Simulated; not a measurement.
# Two runs on ThTe

The cell is COD entry 9008792, as deposited and not checked against the literature; nothing was relaxed. The listed cell was then made from it by scaling, straining or moving an atom.

First run: DFT, PBE, all-electron PAW with datasets made for the crystal, scalar-relativistic.

```yaml
crystal:
  lattice:
    - [3.827, 0.0, 0.0]
    - [0.0, 3.827, 0.0]
    - [0.0, 0.0, 3.827]
  atoms:
    - { symbol: Th, position: [0.0120689835, 0.0120689835, 0.0120689835] }
    - { symbol: Te, position: [0.5, 0.5, 0.5] }
kpoints:
  mp_grid: { grid: [9, 9, 9] }
scf:
  occupations: { method: fermi_dirac, width: 0.05 }
hamiltonian:
  xc: pbe
  pseudopotentials: { kind: all_electron, datasets: crystal }
output:
  forces: true
  stress: true
  eigenvalues: true
  efg: { contact_densities: true }
```

Result: converged; pressure 2.06 GPa; largest force 0.360 eV/Å; no gap on the k mesh; 10 SCF iterations.

No spin–orbit coupling, which matters for the heavy atoms here.

The input is then changed:

```diff
@@ -14,4 +14,5 @@
   xc: pbe
   pseudopotentials: { kind: all_electron, datasets: crystal }
+  hubbard: { sites: [{ species: Th, l: f, u_eff: 8.0 }], double_counting: fll }
 output:
   forces: true
```

**Question.** Predict the outcome of the changed run.

**Answer.** It was refused before any iteration. The program says:
```
Error: 2 input errors — fix all and re-run
  2. hamiltonian.pseudopotentials.datasets: crystal with hamiltonian.hubbard without hamiltonian.hubbard.projectors: augmentation-sphere — beside datasets made for the crystal a Hubbard term projects on shells inside the augmentation spheres: set hamiltonian.hubbard.projectors: augmentation-sphere, with a U that was fitted under it, at the same cutoff radius
```
